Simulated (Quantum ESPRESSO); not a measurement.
Runs of Quantum ESPRESSO 7.5 on K2Se. The structure is cubic, space group Fm-3m (No. 225). Conventional cell: a = 7.676 Å, b = 7.676 Å, c = 7.676 Å, α = 90.00°, β = 90.00°, γ = 90.00°. Se (site symmetry m-3m) has 8 K at 3.32 Å as nearest neighbours. Around K (site symmetry -43m) lie 4 Se at 3.32 Å. 

```tsv
level	potentials or basis	k mesh	form of the LDA correlation	mesh quality	pressure (GPa)
LDA	GBRV 1.5 LDA	4 × 4 × 4, shifted	PZ81	not flagged	-1.7
LDA	GBRV 1.5 LDA	2 × 2 × 2, shifted	PZ81	coarse	-1.7
WC	GBRV 1.5 PBE	4 × 4 × 4, shifted	-	not flagged	-0.5
AM05	GBRV 1.5 PBE	4 × 4 × 4, shifted	-	not flagged	(a)
PBEsol	GBRV 1.5 PBEsol	4 × 4 × 4, shifted	-	not flagged	-0.6
LDA	GBRV 1.5 LDA	6 × 6 × 6, shifted	PZ81	not flagged	-1.7
BLYP	GBRV 1.5 PBE	4 × 4 × 4, shifted	-	not flagged	0.9
LDA	GBRV 1.5 LDA	8 × 8 × 8, shifted	PZ81	not flagged	-1.7
```

Alike in all rows: task dielectric tensor; no spin polarisation; cell as given; cutoff (eV) 612; smearing fermi-dirac 0.05 eV.

Question: Estimate the missing entries.

Answer: (a) 0.0.

Caveats: some runs use coarse meshes; the potentials were made for another functional, which shifts forces and pressure (some runs).

Time and hardware: 8 timed runs behind this (inputs of 3 atoms) took 72 s to 14 min of wall time each (median 5.5 min), on one thread of Arm Neoverse V1 or Intel Xeon 6975P-C (Granite Rapids). The hosts were shared with other jobs, which can slow a run.
